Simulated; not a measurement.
# SiP2O7: field gradients as cell or settings change

More tests of how the quadrupolar parameters of SiP2O7 respond to changes of cell, atoms or settings. The cell is an entry of the Crystallography Open Database (COD). Its positions were relaxed in an earlier run. Planned: atom 1 (Si) moved by 0.10 Å.

Program: an electronic-structure code. Level of theory: DFT, PBE, plane-wave PAW, default files, scalar-relativistic. These are calculated values, not measurements.

1 further run of the same task is left out (it didn't finish).

## Step 1: The starting structure

The structure is hexagonal, space group P6_3/m (No. 176). Conventional cell: a = 4.716 Å, b = 4.716 Å, c = 11.917 Å, α = 90.00°, β = 90.00°, γ = 120.00°. Si (site symmetry -3) has 6 O at 1.77 Å as nearest neighbours. P (site symmetry 3) has 4 O at 1.52 to 1.56 Å as nearest neighbours. Around O (site symmetry 1) lie 1 P at 1.52 Å. O (site symmetry -6) is surrounded by 2 P at 1.56 Å.

As a file:

```cif
data_structure
_symmetry_space_group_name_H-M 'P 1'
_symmetry_Int_Tables_number 1
_cell_length_a 4.7158
_cell_length_b 4.7158
_cell_length_c 11.9170
_cell_angle_alpha 90.000
_cell_angle_beta 90.000
_cell_angle_gamma 120.000
_cell_volume 229.51
loop_
_atom_site_label
_atom_site_type_symbol
_atom_site_fract_x
_atom_site_fract_y
_atom_site_fract_z
_atom_site_occupancy
Si1 Si 0.00000 0.00000 0.01040 1
Si2 Si 0.00000 0.00000 0.51040 1
P1 P 0.66667 0.33333 0.39118 1
P2 P 0.33333 0.66667 0.89118 1
P3 P 0.66667 0.33333 0.12962 1
P4 P 0.33333 0.66667 0.62962 1
O1 O 0.94501 0.27345 0.09717 1
O2 O 0.67155 0.94501 0.59717 1
O3 O 0.72655 0.67155 0.09717 1
O4 O 0.05499 0.72655 0.59717 1
O5 O 0.32845 0.05499 0.09717 1
O6 O 0.27345 0.32845 0.59717 1
O7 O 0.66667 0.33333 0.26040 1
O8 O 0.33333 0.66667 0.76040 1
O9 O 0.94502 0.27346 0.42363 1
O10 O 0.67155 0.94502 0.92363 1
O11 O 0.72654 0.67155 0.42363 1
O12 O 0.05498 0.72654 0.92363 1
O13 O 0.32845 0.05498 0.42363 1
O14 O 0.27346 0.32845 0.92363 1
```

The earlier run gave: gap on the mesh 6.23 eV, largest force 0.016 eV/Å, pressure 5.0 GPa.

The printed gradients, by site:

| site | atoms | first shell | V_zz (10²¹ V/m²) | η | C_Q (MHz) |
| --- | --- | --- | --- | --- | --- |
| Si | 1, 2 | 6 O at 1.77 Å | 0.23 | 0.00 | – |
| P | 3, 4, 5, 6 | 4 O at 1.52–1.56 Å | 4.11 | 0.00 | – |
| O7 | 7, 8, 9, 10, … | 1 P at 1.52 Å, 1 Si at 1.77 Å, angle 137° | 12.11 | 0.30 | -7.49 (¹⁷O) |
| O13 | 13, 14 | 2 P at 1.56 Å, angle 180° | 15.91 | 0.00 | -9.84 (¹⁷O) |

Conventions: |V_zz| ≥ |V_yy| ≥ |V_xx|, η = (V_xx − V_yy)/V_zz, C_Q = eQV_zz/h. Nuclear quadrupole moments: year-2017 set (Pyykkö). A dash under C_Q marks elements without a common quadrupolar isotope.

## Step 2: Atom 1 (Si) moved by 0.10 Å

input.yaml

```yaml
crystal:
  lattice:
    - [4.7158, 0.0, 0.0]
    - [-2.3579, 4.0840025992, 0.0]
    - [0.0, 0.0, 11.917]
  atoms:
    - { symbol: Si, position: [0.0212053098, 0.0, 0.0104003536] }
    - { symbol: Si, position: [0.0, 0.0, 0.5104003536] }
    - { symbol: P, position: [0.6666666667, 0.3333333333, 0.3911775289] }
    - { symbol: P, position: [0.3333333333, 0.6666666667, 0.8911775289] }
    - { symbol: P, position: [0.6666666667, 0.3333333333, 0.1296231534] }
    - { symbol: P, position: [0.3333333333, 0.6666666667, 0.6296231534] }
    - { symbol: O, position: [0.9450051824, 0.2734530503, 0.0971670508] }
    - { symbol: O, position: [0.6715521322, 0.9450051824, 0.5971670508] }
    - { symbol: O, position: [0.7265469497, 0.6715521322, 0.0971670508] }
    - { symbol: O, position: [0.0549948176, 0.7265469497, 0.5971670508] }
    - { symbol: O, position: [0.3284478678, 0.0549948176, 0.0971670508] }
    - { symbol: O, position: [0.2734530503, 0.3284478678, 0.5971670508] }
    - { symbol: O, position: [0.6666666667, 0.3333333333, 0.2604010374] }
    - { symbol: O, position: [0.3333333333, 0.6666666667, 0.7604010374] }
    - { symbol: O, position: [0.9450157055, 0.2734616655, 0.4236322581] }
    - { symbol: O, position: [0.67155404, 0.9450157055, 0.9236322581] }
    - { symbol: O, position: [0.7265383345, 0.67155404, 0.4236322581] }
    - { symbol: O, position: [0.0549842945, 0.7265383345, 0.9236322581] }
    - { symbol: O, position: [0.32844596, 0.0549842945, 0.4236322581] }
    - { symbol: O, position: [0.2734616655, 0.32844596, 0.9236322581] }
kpoints:
  mp_grid: { grid: [5, 5, 2] }
scf:
  occupations: { method: fermi_dirac, width: 0.02 }
hamiltonian:
  xc: pbe
  pseudopotentials: { kind: paw }
output:
  forces: true
  stress: true
  populations: true
  efg: { quadrupole_moments_barn: { O: -0.02558 }, contact_densities: true }
```

Launch:

```
$ dft run input.yaml --threads 1 --pin off --max-ram 3072MiB --backend cpu --events-out ev --progress --plain --runs-dir out
```

Log:

```text
Warning: RAYON_NUM_THREADS=1 ignored (pool sized by the plan → 1); use --threads N
Engine: dft, aarch64-unknown-linux-gnu
Pseudopotentials: kind: paw
Pseudopotential: Si, paw, valence charge 4, recommended cutoff 420 eV (normal), Si.paw
Pseudopotential: P, paw, valence charge 5, recommended cutoff 420 eV (normal), P.paw
Pseudopotential: O, paw, valence charge 6, recommended cutoff 420 eV (normal), O.paw
Functional definition: PBE
  parameter kappa = 0.804
  parameter beta = 0.06672455060314922
  exchange = pbe_x(kappa = kappa, mu = beta*pi^2/3)
  correlation = pbe_c(beta = beta)
Crystal: 20 atoms, lattice volume = 229.514 Å³
Basis set: ecut = 420 eV, 4485 PW (Γ), exchange–correlation on 64×64×160 points (8 copies of the dense FFT grid, shifted against one another)
Bands: 76, of which v1, the nominal top of the filled ones, is band 56 counted from 1 (55 counted from 0)
Symmetry: 1 space group operations
Space group: P1 (ITA 1), of the structure as read, at distance tolerance 6.1e-5 Å
k-points: 26 of 50 (time reversal used)
Non-local potential: Si, projectors of the file, l = 0: 2, l = 1: 2, l = 2: 2
Non-local potential: P, projectors of the file, l = 0: 2, l = 1: 2, l = 2: 2
Non-local potential: O, projectors of the file, l = 0: 2, l = 1: 2, l = 2: 1
PAW form: soft (Blöchl's): semilocal exchange-correlation on the pseudo side does not see the compensation charge
PAW one-centre angular grid: Si, 110 points (default); XC on 64 Gauss nodes
PAW one-centre angular grid: P, 110 points (default); XC on 64 Gauss nodes
PAW one-centre angular grid: O, 110 points (default); XC on 64 Gauss nodes
Initial density: superposition of atomic densities (neutral atoms: chi_scale 0, normalization atom), corrected by the library's trained network
Initial wavefunctions: pseudopotential atomic-orbital guess
Functional: x = pbe(κ = 0.804, μ = 0.2195149727645171), c = pbe(β = 0.06672455060314922)
SCF iter   1: F=—  HF=-12248.949079 eV  |F-HF|=—  |Δ(HF+E_count)|=         —  Δρ=2.61e-3  dr2=5.45e-3  ethr=1.77e-3  ⟨swp⟩=7.4  Hψ=10452  notcnv=0  defer=173
preconditioner: auto → Resta (q_TF=auto, 2.421 Å⁻¹)  ε∞=3.2  [insulator: Δε(μ)=6.203 eV  Ē_g=17.463 eV  σ=0.020 eV  W_gap=1.00  n_scr=50 (ndim 8)  ℏωp=25.9 eV  f_vac=0.173  D(μ)=0.00/eV (n_scr^D=0)  ε∞_Penn≈3.2]
SCF iter   2: F=—  HF=-12248.952599 eV  |F-HF|=—  |Δ(HF+E_count)|=   3.52e-3  Δρ=1.24e-3  dr2=1.22e-3  ethr=4.87e-6  ⟨swp⟩=3.0  Hψ=4195  notcnv=0  defer=339
SCF iter   3: F=—  HF=-12248.953997 eV  |F-HF|=—  |Δ(HF+E_count)|=   1.40e-3  Δρ=3.88e-4  dr2=1.73e-4  ethr=1.09e-6  ⟨swp⟩=2.0  Hψ=3033  notcnv=0  defer=339
SCF iter   4: F=—  HF=-12248.954087 eV  |F-HF|=—  |Δ(HF+E_count)|=   9.01e-5  Δρ=8.44e-5  dr2=1.24e-5  ethr=1.55e-7  ⟨swp⟩=2.0  Hψ=3093  notcnv=0  defer=339
SCF iter   5: F=—  HF=-12248.954096 eV  |F-HF|=—  |Δ(HF+E_count)|=   8.70e-6  Δρ=3.24e-5  dr2=2.19e-6  ethr=1.11e-8  ⟨swp⟩=2.0  Hψ=2733  notcnv=0  defer=339
SCF iter   6: F=—  HF=-12248.954097 eV  |F-HF|=—  |Δ(HF+E_count)|=   1.00e-6  Δρ=1.49e-5  dr2=4.37e-7  ethr=1.96e-9  ⟨swp⟩=2.0  Hψ=2795  notcnv=0  defer=339
SCF iter   7: F=-12248.954097 eV  HF=-12248.954097 eV  |F-HF|=7.83e-9  |Δ(HF+E_count)|=   1.30e-8  Δρ=4.63e-6  dr2=4.32e-8  ethr=8.93e-11  ⟨swp⟩=16.9  Hψ=12866  notcnv=0
SCF 1 converged in 7 iterations: F = -12248.954097 eV  dr2 = 4.32e-8
SCF converged after 7 iterations
Free energy (F): -12248.954097 eV
Harris-Foulkes:  -12248.954097 eV  (|F-HF|=7.83e-9)
Internal energy: -12248.954097 eV  (E = F + TS)
E sigma→0 (E₀):  -12248.954097 eV
Fermi energy:    6.794477 eV
--- Per-component energies (eV) ---
  E_band       = -447.164340
  E_kinetic    = 2914.595866
  E_local      = -7496.103254  (includes V_loc(G=0)·N_el)
  E_nonlocal   = 838.362831
  E_hartree    = 2760.672662
  E_xc         = -1403.288886
  E_vxc        = -1674.213233  (∫ρ·V_xc dr)
  E_paw        = -5528.923488  (= ΣΔE_a)
  E_vpaw       = -551.184851  (= ΣTr[D̂ρ^β])
  E_aug_tail   = 0.035475  (compensation charges beyond the density's cutoff)
  E_ewald      = -4334.305303
  E_smearing   = -0.000000  (= −TS)
  E_closure    = 0.000000  (closes the sum)
  Σ components = -12248.954097   (vs F -12248.954097, Δ=0.00e0)
--- Forces (eV/Å), atoms counted from 1 ---
  atom   1  Si    -2.56983840    -0.00020893    -0.05090993
  atom   2  Si     0.00230781     0.00000436    -0.00038035
  atom   3  P     -0.00900392    -0.00850424     0.01597473
  atom   4  P      0.84399262     0.35331747    -0.00756799
  atom   5  P      0.87023426     0.40984933     0.00951089
  atom   6  P     -0.00864509    -0.00900503    -0.01558501
  atom   7  O      0.05476293    -0.12969447    -0.09295737
  atom   8  O     -0.00269995    -0.00385608     0.00345830
  atom   9  O      0.14217755     0.01026565    -0.10957849
  atom  10  O     -0.00416193     0.00451883    -0.00295271
  atom  11  O      0.48586131    -0.08804399     0.41113450
  atom  12  O      0.00284759    -0.00250974    -0.00279365
  atom  13  O     -0.09616823    -0.08063304     0.00477639
  atom  14  O     -0.09262252    -0.07970683    -0.00561334
  atom  15  O     -0.00304994     0.00249594    -0.00146551
  atom  16  O      0.12294837    -0.15371328     0.13214043
  atom  17  O      0.00409170    -0.00014430    -0.00075774
  atom  18  O      0.12325836    -0.23307917    -0.18332327
  atom  19  O     -0.00518242    -0.00402142     0.00509609
  atom  20  O      0.13890310     0.01268118    -0.10821313
  max |Σ_I F_I| component: 1.32e-5 eV/Å
--- Stress (GPa, compression-positive) ---
        3.856707       0.011183       0.231756
        0.011202       3.666809       0.176055
        0.231755       0.176055       8.321717
  P = ⅓ Tr σ = 5.2817 GPa (52.817 kbar)
--- PAW observables at the nuclei: V_zz in 10²¹ V/m², potentials from the cell's mean, atoms counted from 1 ---
  atom   1  Si V_zz =    +0.326966   η = 0.6961   by run symmetry: allowed
            electrostatic potential = -1353.986904 V   contact ρ = 12798.429167 e/Å³
  atom   2  Si V_zz =    +0.229323   η = 0.0008   by run symmetry: allowed
            electrostatic potential = -1353.951256 V   contact ρ = 12798.314884 e/Å³
  atom   3  P  V_zz =    +4.110624   η = 0.0021   by run symmetry: allowed
            electrostatic potential = -1487.804576 V   contact ρ = 16006.135199 e/Å³
  atom   4  P  V_zz =    +4.115880   η = 0.1896   by run symmetry: allowed
            electrostatic potential = -1487.807939 V   contact ρ = 16006.151602 e/Å³
  atom   5  P  V_zz =    +4.117078   η = 0.1992   by run symmetry: allowed
            electrostatic potential = -1487.808425 V   contact ρ = 16006.152226 e/Å³
  atom   6  P  V_zz =    +4.111230   η = 0.0020   by run symmetry: allowed
            electrostatic potential = -1487.804493 V   contact ρ = 16006.134697 e/Å³
  atom   7  O  V_zz =   +12.303812   η = 0.2773   by run symmetry: allowed   C_q = -7.6102 MHz
            electrostatic potential = -620.193720 V   contact ρ = 2155.035761 e/Å³
  atom   8  O  V_zz =   +12.110521   η = 0.3035   by run symmetry: allowed   C_q = -7.4906 MHz
            electrostatic potential = -620.016870 V   contact ρ = 2154.912284 e/Å³
  atom   9  O  V_zz =   +11.889665   η = 0.3359   by run symmetry: allowed   C_q = -7.3540 MHz
            electrostatic potential = -620.105473 V   contact ρ = 2155.280713 e/Å³
  atom  10  O  V_zz =   +12.100904   η = 0.3038   by run symmetry: allowed   C_q = -7.4847 MHz
            electrostatic potential = -620.018478 V   contact ρ = 2154.913401 e/Å³
  atom  11  O  V_zz =   +11.970317   η = 0.2999   by run symmetry: allowed   C_q = -7.4039 MHz
            electrostatic potential = -619.762511 V   contact ρ = 2154.504899 e/Å³
  atom  12  O  V_zz =   +12.105140   η = 0.3049   by run symmetry: allowed   C_q = -7.4873 MHz
            electrostatic potential = -620.018457 V   contact ρ = 2154.910914 e/Å³
  atom  13  O  V_zz =   +15.908834   η = 0.0058   by run symmetry: allowed   C_q = -9.8400 MHz
            electrostatic potential = -618.937617 V   contact ρ = 2152.048353 e/Å³
  atom  14  O  V_zz =   +15.909093   η = 0.0055   by run symmetry: allowed   C_q = -9.8401 MHz
            electrostatic potential = -618.937428 V   contact ρ = 2152.048134 e/Å³
  atom  15  O  V_zz =   +12.110235   η = 0.3044   by run symmetry: allowed   C_q = -7.4904 MHz
            electrostatic potential = -620.017394 V   contact ρ = 2154.911521 e/Å³
  atom  16  O  V_zz =   +12.050685   η = 0.3027   by run symmetry: allowed   C_q = -7.4536 MHz
            electrostatic potential = -620.277988 V   contact ρ = 2155.381523 e/Å³
  atom  17  O  V_zz =   +12.105793   η = 0.3034   by run symmetry: allowed   C_q = -7.4877 MHz
            electrostatic potential = -620.017580 V   contact ρ = 2154.914041 e/Å³
  atom  18  O  V_zz =   +11.799557   η = 0.3372   by run symmetry: allowed   C_q = -7.2983 MHz
            electrostatic potential = -619.847950 V   contact ρ = 2154.861478 e/Å³
  atom  19  O  V_zz =   +12.100441   η = 0.3047   by run symmetry: allowed   C_q = -7.4844 MHz
            electrostatic potential = -620.019126 V   contact ρ = 2154.912605 e/Å³
  atom  20  O  V_zz =   +12.326184   η = 0.2740   by run symmetry: allowed   C_q = -7.6240 MHz
            electrostatic potential = -619.933020 V   contact ρ = 2154.573124 e/Å³
--- Band table (eV; the first three rows and the last of 26) ---
  k-point 0: bands = ["-18.0258", "-17.6121", "-17.3494", "-16.3779", "-15.6884", "-14.9713", "-14.5529", "-14.5256", "-14.4364", "-14.4362", "-14.1582", "-14.1582", "-14.0369", "-14.0175", "-8.5484", "-7.2580", "-6.8347", "-4.9725", "-4.5573", "-3.8162", "-3.5571", "-3.5391", "-3.2669", "-3.2515", "-2.2039", "-2.1918", "-1.7982", "-1.7846", "-0.8251", "-0.3471", "0.0607", "0.0733", "0.5669", "0.5783", "0.6187", "0.6445", "1.1101", "1.2470", "1.2755", "1.6176", "1.8012", "1.8515", "1.8931", "1.9227", "2.2639", "2.3495", "2.4016", "2.7692", "2.8622", "2.8763", "3.1031", "3.1095", "3.1969", "3.2006", "3.6775", "3.6851", "9.8882", "11.2776", "11.4059", "11.4154", "12.2354", "12.3718", "12.6641", "12.6830", "12.8386", "13.1169", "13.2915", "13.7839", "13.7850", "14.2488", "14.2574", "14.3490", "14.9365", "14.9426", "16.3161", "16.6025"]
  k-point 1: bands = ["-17.9025", "-17.8863", "-16.8684", "-16.8628", "-15.2660", "-15.2419", "-14.5532", "-14.5247", "-14.4371", "-14.4370", "-14.1574", "-14.1573", "-14.0373", "-14.0202", "-8.1178", "-8.1127", "-5.8258", "-5.8212", "-4.0654", "-4.0408", "-3.4535", "-3.4316", "-3.4088", "-3.3959", "-2.0064", "-1.9989", "-1.9568", "-1.9391", "-0.6341", "-0.6109", "0.1807", "0.2005", "0.2314", "0.2343", "0.9828", "1.0304", "1.0621", "1.0727", "1.3994", "1.4854", "1.8185", "1.8829", "1.8846", "1.8979", "2.2808", "2.3142", "2.5688", "2.5779", "2.8924", "2.9041", "2.9616", "2.9727", "3.4547", "3.4582", "3.5277", "3.5354", "10.3827", "10.3975", "11.6749", "11.6832", "12.0306", "12.0350", "13.0464", "13.0478", "13.1050", "13.1080", "13.1950", "13.2021", "13.8011", "13.8022", "14.7176", "14.7244", "14.8058", "14.8121", "16.2403", "16.2762"]
  k-point 2: bands = ["-17.9247", "-17.5865", "-17.1852", "-16.3198", "-15.6996", "-14.9614", "-14.8000", "-14.6823", "-14.5200", "-14.5004", "-14.2644", "-14.2387", "-14.1310", "-13.9775", "-8.2139", "-7.1516", "-6.5195", "-4.7673", "-4.7209", "-3.7049", "-3.6749", "-3.3762", "-3.1993", "-3.0032", "-2.3418", "-2.0625", "-1.9631", "-1.5970", "-0.6857", "-0.2446", "-0.1059", "0.1197", "0.3875", "0.4629", "0.5350", "0.5800", "0.6805", "1.1589", "1.4869", "1.6222", "1.6998", "1.7850", "1.9384", "1.9845", "2.1649", "2.4268", "2.4614", "2.5875", "2.7068", "2.8592", "2.9060", "3.0742", "3.0946", "3.2547", "3.5003", "3.6384", "10.4294", "11.5611", "11.6303", "11.7744", "12.2049", "12.3224", "12.4438", "12.7448", "13.0523", "13.2173", "13.6084", "13.7244", "13.7910", "13.8495", "14.5503", "14.6812", "14.8239", "15.1042", "16.0663", "16.4510"]
  k-point 25: bands = ["-17.6883", "-17.6775", "-16.6231", "-16.5999", "-15.4358", "-15.3945", "-14.9340", "-14.8827", "-14.7046", "-14.5995", "-14.3217", "-14.2118", "-14.1582", "-14.1168", "-7.4487", "-7.4393", "-5.5456", "-5.5088", "-4.0981", "-4.0208", "-3.3543", "-3.3186", "-2.9956", "-2.9311", "-2.3062", "-2.1718", "-1.7682", "-1.6769", "-0.3784", "-0.3467", "-0.1647", "-0.1539", "0.0873", "0.1515", "0.4415", "0.5355", "0.9055", "0.9512", "1.3151", "1.3335", "1.7532", "1.8112", "1.8958", "1.9530", "2.0895", "2.1266", "2.5985", "2.6274", "2.7724", "2.7820", "2.9566", "2.9752", "3.1617", "3.2036", "3.4201", "3.4454", "11.2831", "11.3185", "12.0420", "12.0560", "12.4124", "12.4287", "12.5602", "12.5863", "13.1082", "13.1196", "13.5669", "13.5842", "13.9781", "14.0042", "14.7063", "14.7578", "15.0591", "15.1551", "15.9542", "15.9804"]
--- Löwdin populations: 20 sites ---
  site symbol       q [e]
     0     Si      2.3210
     1     Si      2.3256
     2      P      2.7405
     3      P      2.7412
     4      P      2.7411
     5      P      2.7405
     6      O      6.7551
     7      O      6.7495
     8      O      6.7499
     9      O      6.7498
    10      O      6.7451
    11      O      6.7498
    12      O      6.7464
    13      O      6.7464
    14      O      6.7496
    15      O      6.7559
    16      O      6.7496
    17      O      6.7446
    18      O      6.7500
    19      O      6.7495
  spilling = 0.016956 (of n_electrons = 112.000000)
```

Wall time 55 s (1 thread of Arm Neoverse V2, shared host); peak memory 0.6 GiB.

State: gap on the mesh 6.20 eV, largest force 2.570 eV/Å, pressure 5.3 GPa.

Against step 1 (V_zz in 10²¹ V/m²; 11 of 14 rows, with the four largest changes of size):

```tsv
site	atoms	V_zz, PBE relaxed	V_zz, moved	η, PBE relaxed	η, moved
Si	1	0.23	0.33	0.00	0.70
Si	2	0.23	0.23	0.00	0.00
P	3, 6	4.11	4.11	0.00	0.00
P	4	4.11	4.12	0.00	0.19
P	5	4.11	4.12	0.00	0.20
O7	7	12.11	12.30	0.30	0.28
O7	8, 12, 15, …	12.11	12.11	0.30	0.30
O7	9	12.11	11.89	0.30	0.34
O7	10, 19	12.11	12.10	0.30	0.30
O7	18	12.11	11.80	0.30	0.34
O7	20	12.11	12.33	0.30	0.27
```

The sizes of the gradients above 0.15 moved by 0.3 % in the median, 43 % at the site that moves most (small gradients counted from 0.15; Si, 0.23 to 0.33).

## Step 3: Simulated spectra, from step 2

These are for the changed cell of step 2 (atom 1 (Si) moved by 0.10 Å, ions not relaxed; gap on the mesh 6.20 eV, largest force 2.570 eV/Å, pressure 5.3 GPa).

¹⁷O (I = 5/2, Q = -25.58 mb) at 9.40 T, Larmor frequency 54.3 MHz. Second-order quadrupolar shifts of the central transition; chemical shifts are not computed, so all sites share one zero.

```tsv
site	count	C_Q (MHz)	η	ν_Q (MHz)	δ_QIS (ppm)
O7	1	-7.61	0.28	1.14	-121.0
O8	4	-7.49	0.30	1.12	-117.8
O9	1	-7.35	0.34	1.10	-114.3
O10	2	-7.48	0.30	1.12	-117.6
O11	1	-7.40	0.30	1.11	-115.0
O13	2	-9.84	0.01	1.48	-197.2
O16	1	-7.45	0.30	1.12	-116.6
O18	1	-7.30	0.34	1.09	-112.6
O20	1	-7.62	0.27	1.14	-121.3
```

¹⁷O central transition, static powder:

kHz, intensity and a bar:
```
    -38.6          1 
    -34.9         19 ######
    -31.3         12 ###
    -27.7         22 #######
    -24.1         60 ##################
    -20.5         69 #####################
    -16.9         87 ##########################
    -13.3        100 ##############################
     -9.7         76 #######################
     -6.1         69 #####################
     -2.5         67 ####################
      1.2         58 #################
      4.8         63 ###################
      8.4         96 #############################
     12.0         64 ###################
     15.6         15 ####
     19.2         14 ####
     22.8          1
```

## Step 4: What came out

```
                                           quantity                                                                                                        value
                                     state (step 1)                                          gap on the mesh 6.23 eV, largest force 0.016 eV/Å, pressure 5.0 GPa
                   V_zz by site, step 1 (10²¹ V/m²)                                                                         Si 0.23, P 4.11, O7 12.11, O13 15.91
                        largest C_Q in size, step 1                                                                                         9.84 MHz, ¹⁷O at O13
step 2 (atom 1 (Si) moved by 0.10 Å) against step 1  0.3 % in the median, 43 % at the site that moves most (small gradients counted from 0.15; Si, 0.23 to 0.33)
```

What this shows: Site O13 (2 P at 1.56 Å, angle 180°) carries the largest gradient. Against step 1, step 2 (atom 1 (Si) moved by 0.10 Å) moves the gradients by up to 43 % at the worst site (0.3 % in the median). For step 2: at 9.40 T the ¹⁷O line of the largest coupling listed spans about 23 kHz under magic-angle spinning and 56 kHz static, from the quadrupolar part alone (no shift anisotropy). At this cell the PBE pressure is 5 GPa (principal stresses up to 8 GPa in size), so with PBE the cell would grow if it were relaxed.

The gaps are Kohn-Sham values of a semilocal functional, not quasiparticle or optical gaps. Such gaps usually fall short of the measured ones.
